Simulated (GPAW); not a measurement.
# CdS (Greenockite) (P6_3mc) in GPAW: relaxation of cell and atoms with PBE

Aim: the relaxation of cell and atoms of CdS (Greenockite) with PBE.

All numbers are computed with GPAW 26.7.0; they aren't measurements. Logs are shortened: lines on timing, memory, paths and dates and some standing lists are left out, and cuts for length are marked. The log counts tension as positive stress, the text compression.

## 1. The structure

Symmetry: P6_3mc, No. 186, hexagonal system. Conventional cell: a = 4.150 Å, b = 4.150 Å, c = 6.737 Å, α = 90.00°, β = 90.00°, γ = 120.00°. Cd (site symmetry 3m) has 4 S at 2.53 to 2.54 Å as nearest neighbours. S (site symmetry 3m) is surrounded by 4 Cd at 2.53 to 2.54 Å.

## 2. Relaxation of cell and atoms, PBE, target pressure 1 GPa, at which the enthalpy is minimised

File run.py:

```python
from ase.filters import FrechetCellFilter
from ase.io import read, write
from ase.optimize import LBFGS
from ase.units import GPa
from gpaw import GPAW, PW

atoms = read('CdS.cif')

calc = GPAW(mode=PW(600),
            xc='PBE',
            kpts={'size': (5, 5, 3), 'gamma': True},
            occupations={'name': 'fermi-dirac', 'width': 0.05},
            nbands=31,
            convergence={'density': 1e-06, 'energy': 1e-06, 'eigenstates': 1e-10},
            maxiter=150,
            txt='gpaw.txt')
atoms.calc = calc
opt = LBFGS(FrechetCellFilter(atoms, scalar_pressure=1 * GPa), trajectory='relax.traj', logfile='-')
done = opt.run(fmax=0.05, steps=100)
calc.write('gs.gpw')
write('result.traj', atoms)
print('Converged:', done)
print('Cell:', atoms.cell.cellpar().round(4))
print('Volume:', round(atoms.get_volume(), 4))
print(atoms.get_scaled_positions().round(5))
```

File CdS.cif:

```cif
data_CdS
_cell_length_a 4.15000000
_cell_length_b 4.15000000
_cell_length_c 6.73700000
_cell_angle_alpha 90.00000000
_cell_angle_beta 90.00000000
_cell_angle_gamma 120.00000000
_space_group_name_H-M_alt 'P1'
_space_group_name_Hall 'P 1'
_space_group_IT_number 1
loop_
_space_group_symop_operation_xyz
'x,y,z'
loop_
_atom_site_label
_atom_site_type_symbol
_atom_site_symmetry_multiplicity
_atom_site_Wyckoff_symbol
_atom_site_fract_x
_atom_site_fract_y
_atom_site_fract_z
_atom_site_occupancy
Cd1 Cd 1 a 0.6666666667 0.3333333333 0.5000000000 1
Cd2 Cd 1 a 0.3333333333 0.6666666667 0.0000000000 1
S1 S 1 a 0.6666666667 0.3333333333 0.8750000000 1
S2 S 1 a 0.3333333333 0.6666666667 0.3750000000 1
```

Potentials or basis: GPAW PAW data sets (gpaw-data 1.2.1), pw.

Started as:

```sh
$ OMP_NUM_THREADS=1 python run.py
```

gpaw.txt:

```text
__  _  _
 | _ |_)|_||  |
 |__||  | ||/\| - 26.7.0

Input parameters:
  mode=PW(ecut=600.0),
  convergence={'density': 1e-06, 'energy': 1e-06, 'eigenstates': 1e-10},
  kpts=MonkhorstPack(size=(5, 5, 3), gamma=True),
  maxiter=150,
  nbands=31,
  occupations=Occupations(name='fermi-dirac', width=0.05),
  xc=XC(name='PBE')

Diagonalizing LCAO Hamiltonian
Converting LCAO to pw mode

            S

            Cd
        S

        Cd

Atoms  # Å, Bohr magnetons
|   | symbol |         x |        y |        z |    initial magnetic moments |
|---|--------|-----------|----------|----------|-----------------------------|
| 0 |     Cd |  2.075000 | 1.198002 | 3.368500 | ( 0.0000,  0.0000,  0.0000) |
| 1 |     Cd | -0.000000 | 2.396004 | 0.000000 | ( 0.0000,  0.0000,  0.0000) |
| 2 |      S |  2.075000 | 1.198002 | 5.894875 | ( 0.0000,  0.0000,  0.0000) |
| 3 |      S | -0.000000 | 2.396004 | 2.526375 | ( 0.0000,  0.0000,  0.0000) |

Unit cell  # Å
| periodic |         x |        y |        z |  lengths |     angles |
|----------|-----------|----------|----------|----------|------------|
|      yes |  4.150000 | 0.000000 | 0.000000 | 4.150000 |  90.000000 |
|      yes | -2.075000 | 3.594005 | 0.000000 | 4.150000 |  90.000000 |
|      yes |  0.000000 | 0.000000 | 6.737000 | 6.737000 | 120.000000 |

Number of symmetries: 6
Symmetry operations  # r_c * U_cc + t_c -> r_c
|   | kind |            matrix            |
|---|------|------------------------------|
| 0 |  σ   |  1, 1, 0,  0,-1, 0,  0, 0, 1 |
| 1 |  E   |  1, 0, 0,  0, 1, 0,  0, 0, 1 |
| 2 |  C3  |  0, 1, 0, -1,-1, 0,  0, 0, 1 |
| 3 |  σ   |  0,-1, 0, -1, 0, 0,  0, 0, 1 |
| 4 |  σ   | -1, 0, 0,  1, 1, 0,  0, 0, 1 |
| 5 |  C3  | -1,-1, 0,  1, 0, 0,  0, 0, 1 |

BZ-sampling:
  Number of BZ points: 75
  Number of IBZ points: 12
[... 185 lines left out ...]
Gap: 1.175 eV
Transition (v -> c):
  (s=0, k=0, n=17, [0.00, 0.00, 0.00]) -> (s=0, k=0, n=18, [0.00, 0.00, 0.00])
No difference between direct/indirect transitions

Stress tensor  # eV/Ang^3
|         x |         y |         z |
|-----------|-----------|-----------|
| -0.010252 |  0.000000 | -0.000000 |
|  0.000000 | -0.010252 | -0.000000 |
| -0.000000 | -0.000000 | -0.013966 |

Forces  # eV/Ang
|        x |       y |        z |
|----------|---------|----------|
|  0.00000 | 0.00000 | -0.06431 |  # Cd   0
| -0.00000 | 0.00000 | -0.06430 |  # Cd   1
|  0.00000 | 0.00000 |  0.06430 |  # S    2
|  0.00000 | 0.00000 |  0.06431 |  # S    3

Interpolating wave functions to new cell

            S

            Cd
        S

        Cd

Atoms  # Å, Bohr magnetons
|   | symbol |         x |        y |         z |    initial magnetic moments |
|---|--------|-----------|----------|-----------|-----------------------------|
| 0 |     Cd |  2.075747 | 1.198433 |  3.369916 | ( 0.0000,  0.0000,  0.0000) |
| 1 |     Cd | -0.000000 | 2.396866 | -0.000919 | ( 0.0000,  0.0000,  0.0000) |
| 2 |      S |  2.075747 | 1.198433 |  5.899881 | ( 0.0000,  0.0000,  0.0000) |
| 3 |      S | -0.000000 | 2.396866 |  2.529046 | ( 0.0000,  0.0000,  0.0000) |

Unit cell  # Å
| periodic |         x |         y |        z |  lengths |     angles |
|----------|-----------|-----------|----------|----------|------------|
|      yes |  4.151493 | -0.000000 | 0.000000 | 4.151493 |  90.000000 |
|      yes | -2.075747 |  3.595299 | 0.000000 | 4.151493 |  90.000000 |
|      yes |  0.000000 |  0.000000 | 6.741671 | 6.741671 | 120.000000 |

Number of symmetries: 6
Symmetry operations  # r_c * U_cc + t_c -> r_c
|   | kind |            matrix            |
|---|------|------------------------------|
| 0 |  σ   |  1, 1, 0,  0,-1, 0,  0, 0, 1 |
| 1 |  E   |  1, 0, 0,  0, 1, 0,  0, 0, 1 |
| 2 |  C3  |  0, 1, 0, -1,-1, 0,  0, 0, 1 |
| 3 |  σ   |  0,-1, 0, -1, 0, 0,  0, 0, 1 |
| 4 |  σ   | -1, 0, 0,  1, 1, 0,  0, 0, 1 |
| 5 |  C3  | -1,-1, 0,  1, 0, 0,  0, 0, 1 |

BZ-sampling:
  Number of BZ points: 75
  Number of IBZ points: 12
[... 122 lines left out ...]
convergence criteria:
- Maximum integral of absolute [dens]ity change: 1e-06 electrons / valence electron
- Maximum [total energy] change in last 3 cyles: 1e-06 eV / valence electron
- Maximum integral of absolute [eigenst]ate change: 1e-10 eV^2 / valence electron
maximum number of iterations: 150

SCF iterations
|iter     | |      energy | eigst |  dens |
|---------|-|-------------|-------|-------|
|iter:   1| |  -12.673232 | -2.79 |       |
|iter:   2| |  -12.673128 | -4.82 | -2.74 |
|iter:   3| |  -12.672598 | -4.70 | -2.79 |
|iter:   4| |  -12.672540 | -5.39 | -3.37 |
|iter:   5| |  -12.672533 | -5.99 | -3.77 |
|iter:   6| |  -12.672533c| -7.27 | -4.37 |
|iter:   7| |  -12.672533c| -8.18 | -4.69 |
|iter:   8| |  -12.672533c| -9.41 | -5.33 |
|iter:   9| |  -12.672533c|-10.52c| -5.85 |
|iter:  10| |  -12.672533c|-10.84c| -6.39c|

Converged in 10 steps
Energy contributions relative to reference atoms: (reference = -326061.476468)

Energy contributions:
  Kinetic:          36.902369
  Coulomb:         -33.443704
  Zero:              0.289027
  External:          0.000000
  Xc:              -16.420226
  Entropy:          -0.000000
  Spinorbit:         0.000000
  ----------------------------
  Free energy:     -12.672533
  Extrapolated:    -12.672533

dipole moment: (-0.000009, -0.000016, 25.221043)  # |e|*Ang
[... 26 lines left out ...]
Gap: 1.172 eV
Transition (v -> c):
  (s=0, k=0, n=17, [0.00, 0.00, 0.00]) -> (s=0, k=0, n=18, [0.00, 0.00, 0.00])
No difference between direct/indirect transitions

Stress tensor  # eV/Ang^3
|         x |         y |         z |
|-----------|-----------|-----------|
| -0.009921 |  0.000000 |  0.000000 |
|  0.000000 | -0.009921 |  0.000000 |
|  0.000000 |  0.000000 | -0.012959 |

Forces  # eV/Ang
|        x |        y |        z |
|----------|----------|----------|
|  0.00000 |  0.00000 | -0.05229 |  # Cd   0
|  0.00000 | -0.00000 | -0.05229 |  # Cd   1
|  0.00000 |  0.00000 |  0.05230 |  # S    2
| -0.00000 |  0.00000 |  0.05229 |  # S    3

Interpolating wave functions to new cell

            S

            Cd
        S

        Cd

Atoms  # Å, Bohr magnetons
|   | symbol |         x |        y |         z |    initial magnetic moments |
|---|--------|-----------|----------|-----------|-----------------------------|
| 0 |     Cd |  2.081142 | 1.201548 |  3.380023 | ( 0.0000,  0.0000,  0.0000) |
| 1 |     Cd | -0.000000 | 2.403096 | -0.006834 | ( 0.0000,  0.0000,  0.0000) |
| 2 |      S |  2.081142 | 1.201548 |  5.933836 | ( 0.0000,  0.0000,  0.0000) |
| 3 |      S | -0.000000 | 2.403096 |  2.546978 | ( 0.0000,  0.0000,  0.0000) |

Unit cell  # Å
| periodic |         x |         y |         z |  lengths |     angles |
|----------|-----------|-----------|-----------|----------|------------|
|      yes |  4.162284 | -0.000000 | -0.000000 | 4.162284 |  90.000000 |
|      yes | -2.081142 |  3.604643 | -0.000000 | 4.162284 |  90.000000 |
|      yes |  0.000000 | -0.000000 |  6.773716 | 6.773716 | 120.000000 |

Number of symmetries: 6
Symmetry operations  # r_c * U_cc + t_c -> r_c
|   | kind |            matrix            |
|---|------|------------------------------|
| 0 |  σ   |  1, 1, 0,  0,-1, 0,  0, 0, 1 |
| 1 |  E   |  1, 0, 0,  0, 1, 0,  0, 0, 1 |
| 2 |  C3  |  0, 1, 0, -1,-1, 0,  0, 0, 1 |
| 3 |  σ   |  0,-1, 0, -1, 0, 0,  0, 0, 1 |
| 4 |  σ   | -1, 0, 0,  1, 1, 0,  0, 0, 1 |
| 5 |  C3  | -1,-1, 0,  1, 0, 0,  0, 0, 1 |

BZ-sampling:
  Number of BZ points: 75
  Number of IBZ points: 12
[... 128 lines left out ...]
SCF iterations
|iter     | |      energy | eigst |  dens |
|---------|-|-------------|-------|-------|
|iter:   1| |  -12.713162 | -1.18 |       |
|iter:   2| |  -12.708534 | -3.18 | -1.92 |
|iter:   3| |  -12.685118 | -3.06 | -1.96 |
|iter:   4| |  -12.682658 | -3.76 | -2.56 |
|iter:   5| |  -12.682385 | -4.38 | -2.96 |
|iter:   6| |  -12.682394 | -5.64 | -3.54 |
|iter:   7| |  -12.682398c| -6.54 | -3.86 |
|iter:   8| |  -12.682398c| -7.78 | -4.52 |
|iter:   9| |  -12.682399c| -8.92 | -5.04 |
|iter:  10| |  -12.682399c|-10.13c| -5.76 |
|iter:  11| |  -12.682399c|-10.36c| -6.17c|

Converged in 11 steps
Energy contributions relative to reference atoms: (reference = -326061.476468)

Energy contributions:
  Kinetic:          35.653295
  Coulomb:         -32.455505
  Zero:              0.291040
  External:          0.000000
  Xc:              -16.171229
  Entropy:          -0.000001
  Spinorbit:         0.000000
  ----------------------------
  Free energy:     -12.682399
  Extrapolated:    -12.682399

dipole moment: (-0.000009, -0.000016, 25.213642)  # |e|*Ang
[... 26 lines left out ...]
Gap: 1.150 eV
Transition (v -> c):
  (s=0, k=0, n=17, [0.00, 0.00, 0.00]) -> (s=0, k=0, n=18, [0.00, 0.00, 0.00])
No difference between direct/indirect transitions

Stress tensor  # eV/Ang^3
|         x |         y |         z |
|-----------|-----------|-----------|
| -0.007494 |  0.000000 |  0.000000 |
|  0.000000 | -0.007494 |  0.000000 |
|  0.000000 |  0.000000 | -0.006538 |

Forces  # eV/Ang
|        x |        y |        z |
|----------|----------|----------|
|  0.00000 |  0.00000 |  0.01864 |  # Cd   0
|  0.00000 |  0.00000 |  0.01865 |  # Cd   1
| -0.00000 | -0.00000 | -0.01866 |  # S    2
|  0.00000 |  0.00000 | -0.01868 |  # S    3

# Writing to gs.gpw (mode='')
```

It took 77 s on 1 thread of Arm Neoverse V1, shared host; peak memory 0.22 GiB.

Results:

```yaml
Free_energy: -12.6824 eV
Relaxed_volume: 25.41 Å³/atom
Relaxed_cell: a = 4.162 Å, b = 4.162 Å, c = 6.774 Å, α = 90.00°, β = 90.00°, γ = 120.00°
Space_group_after_relaxing_to_0.05_Å: P6_3mc (No. 186)
Energy_change_on_relaxing_the_enthalpy_is_what_falls: -2.9 meV/atom
Ionic_steps: 3
Pressure_after_relaxing: 1.1 GPa
Largest_force_after_relaxing: 0.019 eV/Å
Band_gap_on_the_k_mesh: 1.15 eV, direct
```

Forces on the atoms (eV/Å):
```
Cd   0.000  0.000  0.019
Cd   0.000  0.000  0.019
S    0.000  0.000 -0.019
S    0.000  0.000 -0.019
```

Step by step:
| step | energy change (eV) | largest force (eV/Å) | pressure (GPa) | volume (Å³) |
| --- | --- | --- | --- | --- |
| 1 | 0.0000 | 0.0643 | 1.84 | 100.48 |
| 2 | -0.0019 | 0.0523 | 1.75 | 100.63 |
| 3 | -0.0118 | 0.0187 | 1.15 | 101.63 |

Final structure:
```xyz
4
Lattice="4.1623 0.0000 0.0000 -2.0811 3.6046 0.0000 0.0000 0.0000 6.7737" Properties=species:S:1:pos:R:3 pbc="T T T"
Cd    2.0811    1.2015    3.3800
Cd    0.0000    2.4031   -0.0068
S     2.0811    1.2015    5.9338
S     0.0000    2.4031    2.5470
```

Caveat: the real-space grid changes only in steps as the cell moves. PBE usually gives volumes a little too large and moduli too small.
